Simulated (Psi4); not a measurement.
**HF/3-21G run of CHF3 (trifluoromethane)**

Aim: the energy change on altering one bond length of CHF3 (trifluoromethane) at HF/3-21G, from 2 runs. 

Program for the calculation: Psi4 1.11.

**The experiment to reproduce.**

NIST CCCBDB quotes, for the gas: dipole moment 1.65 D.

The runs below are set against these values where they give the same quantity.

## (1) The system as given

CHF3 has 5 atoms, charge 0, and is taken as a singlet. As SMILES, `FC(F)F`. Geometry: relaxed at PBE0-D4/def2-TZVP.

Bond lengths: F1–C2 1.331 Å, C2–F3 1.331 Å, C2–F4 1.331 Å, C2–H5 1.093 Å. Angles: F1–C2–F3 108.5°, F1–C2–F4 108.5°, F3–C2–F4 108.5°, F1–C2–H5 110.4°, F3–C2–H5 110.4°, F4–C2–H5 110.4°.

## (2) The energy at HF/3-21G

run.py

```python
import psi4

psi4.set_memory('2200 MB')
psi4.set_num_threads(1)
psi4.core.set_output_file('run.log', False)

m = psi4.geometry("""
0 1
F     -0.668650    -0.329700     1.079190
C      0.019500     0.056360     0.006820
F      1.047350    -0.773770    -0.157470
F     -0.772570    -0.035090    -1.059420
H      0.374370     1.082210     0.130870
units angstrom
symmetry c1
""")

psi4.set_options({
    'basis': '3-21G',
    'puream': True,
    'e_convergence': 1e-09,
    'd_convergence': 1e-08,
    'scf_type': 'pk',
})

E, wfn = psi4.energy("scf", molecule=m, return_wfn=True)
psi4.oeprop(wfn, "MULLIKEN_CHARGES", "MAYER_INDICES", "WIBERG_LOWDIN_INDICES")
print(f'total energy {E:.8f} hartree = {E * 27.211386:.5f} eV')
```

Run with:

```
$ python run.py
```

run.log:

```text
[...]
  Running in c1 symmetry.
[...]
  Nuclear repulsion =  133.952934315841190
[...]
  Multiplicity = 1
[...]
  Nalpha       = 17
  Nbeta        = 17
[...]
    Number of basis functions: 38
[...]
   @RHF iter   1:  -334.85596903788394   -4.95804e-01   1.18309e-02 DIIS/ADIIS
[...]
   @RHF iter  10:  -334.95067531438269   -5.68434e-13   4.56088e-09 DIIS
[...]
    Orbital Energies [Eh]
    ---------------------
    Doubly Occupied:
       1A    -26.213475     2A    -26.212246     3A    -26.212243
       4A    -11.461281     5A     -1.736518     6A     -1.632890
       7A     -1.632886     8A     -0.971565     9A     -0.844833
      10A     -0.808526    11A     -0.808525    12A     -0.689323
      13A     -0.689323    14A     -0.648738    15A     -0.648737
      16A     -0.637744    17A     -0.583913
[...]
  @RHF Final Energy:  -334.95067531438269
   => Energetics <=
    Nuclear Repulsion Energy =            133.9529343158411905
    One-Electron Energy =                -732.9416859268860662
    Two-Electron Energy =                 264.0380762966622115
    Total Energy =                       -334.9506753143826927
[...]
 Multipole Moments:
 ------------------------------------------------------------------------------------
     Multipole            Electronic (a.u.)      Nuclear  (a.u.)        Total (a.u.)
 ------------------------------------------------------------------------------------
 L = 1.  Multiply by 2.5417464519 to convert [e a0] to [Debye]
 Dipole X            :         -0.2781547            0.5367396            0.2585849
 Dipole Y            :         -0.8041012            1.5515684            0.7474672
 Dipole Z            :         -0.0972196            0.1876370            0.0904174
 Magnitude           :                                                    0.7960833
[...]
  Mulliken Charges: (a.u.)
   Center  Symbol    Alpha    Beta     Spin     Total
       1     F     4.69851  4.69851  0.00000 -0.39701
       2     C     2.51015  2.51015  0.00000  0.97971
       3     F     4.69851  4.69851  0.00000 -0.39702
       4     F     4.69851  4.69851  0.00000 -0.39702
       5     H     0.39433  0.39433  0.00000  0.21134
   Total alpha = 17.00000, Total beta = 17.00000, Total charge = -0.00000
  Mayer Bond Indices:
[...]
```

Standard output:

```text
total energy -334.95067531 hartree = -9114.47212 eV
```

It took 1.4 s on 1 thread of Intel Xeon Platinum 8488C (Sapphire Rapids), shared host; peak memory 0.18 GiB.

## (3) The distorted shape: energy and forces at HF/3-21G

job.inp

```
memory 2200 mb

molecule {
  F     -2.06827312    -2.94927289     1.75807646
  C     -0.76785809    -2.21972522    -0.26840914
  F      1.17449691    -3.78844357    -0.57887224
  F     -2.26465346    -2.39254067    -2.28331072
  H      0.70745677     2.04508051     0.24730846
  units au
  symmetry c1
  no_reorient
  no_com
}

set {
  basis 3-21G
  puream true
  e_convergence 1e-09
  d_convergence 1e-08
  scf_type pk
}

result, w = gradient("hf", return_wfn=True)
```

Run with:

```
$ psi4 job.inp job.out -n 1
```

job.out:

```text
[...]
  Running in c1 symmetry.
[...]
  Nuclear repulsion =  129.774981817887976
[...]
  Multiplicity = 1
[...]
  Nalpha       = 17
  Nbeta        = 17
[...]
    Number of basis functions: 38
[...]
   @RHF iter   1:  -334.58539141544151   -6.00124e-01   1.31751e-02 DIIS/ADIIS
[...]
   @RHF iter  10:  -334.72563351712483   -1.87583e-12   3.89988e-09 DIIS
[...]
    Orbital Energies [Eh]
    ---------------------
    Doubly Occupied:
       1A    -26.246648     2A    -26.245482     3A    -26.245479
       4A    -11.519598     5A     -1.759734     6A     -1.657013
       7A     -1.657009     8A     -0.954057     9A     -0.829691
      10A     -0.829690    11A     -0.800711    12A     -0.706713
      13A     -0.706712    14A     -0.673396    15A     -0.673395
      16A     -0.663986    17A     -0.383663
[...]
  @RHF Final Energy:  -334.72563351712483
   => Energetics <=
    Nuclear Repulsion Energy =            129.7749818178879764
    One-Electron Energy =                -723.8952736490672351
    Two-Electron Energy =                 259.3946583140543680
    Total Energy =                       -334.7256335171248338
[...]
 Multipole Moments:
 ------------------------------------------------------------------------------------
     Multipole            Electronic (a.u.)      Nuclear  (a.u.)        Total (a.u.)
 ------------------------------------------------------------------------------------
 L = 1.  Multiply by 2.5417464519 to convert [e a0] to [Debye]
 Dipole X            :         32.4470331          -32.3255588            0.1214743
 Dipole Y            :         93.7967140          -93.4455850            0.3511290
 Dipole Z            :         11.3425868          -11.3001049            0.0424819
 Magnitude           :                                                    0.3739683
[...]
  -Total Gradient:
     Atom            X                  Y                   Z
    ------   -----------------  -----------------  -----------------
       1       -0.003472040987    -0.012809330356    -0.003481441823
       2       -0.011795957667    -0.034108143497    -0.004115455577
       3       -0.006433573675    -0.012044498912    -0.001344681579
       4       -0.003300930764    -0.013315968891     0.000202040661
       5        0.025002503095     0.072277941656     0.008739538316
[...]
```

Run time: 1.5 s. Hardware: 1 thread of Intel Xeon Platinum 8488C (Sapphire Rapids), shared host; peak memory 0.18 GiB.

## (4) Summary of results

At HF/3-21G:

| quantity | value |
| --- | --- |
| first shape: total energy | -334.95068 Eh |
| first shape: dipole moment | 2.02 D |
| first shape: HOMO energy | -15.89 eV |
| first shape: LUMO energy | 7.63 eV |
| first shape: HOMO–LUMO gap | 23.52 eV |
| distorted shape: total energy | -334.72563 Eh |
| distorted shape: dipole moment | 0.95 D |
| distorted shape: HOMO energy | -10.44 eV |
| distorted shape: LUMO energy | -0.82 eV |
| distorted shape: HOMO–LUMO gap | 9.62 eV |
| distorted shape: largest force on an atom | 3.958 eV/Å |
| energy change with the C2–H5 bond stretched from 1.093 to 2.404 Å | 6.124 eV |

In words: One bond (distorted shape) is far stretched, which a spin-restricted single reference describes badly; a broken-symmetry solution may lie lower. With the C2–H5 bond stretched from 1.093 to 2.404 Å the energy rises by 6.12 eV (591 kJ/mol). The first shape isn't relaxed at this level, so the change isn't measured from a minimum. A restricted reference can't describe the breaking bond well at this length. Mulliken charges (first shape) run from -0.40 on F3 to +0.98 on C2. Experiment gives 1.65 D for the dipole moment (NIST CCCBDB), so the computed value is 0.37 D (23 %) too high.
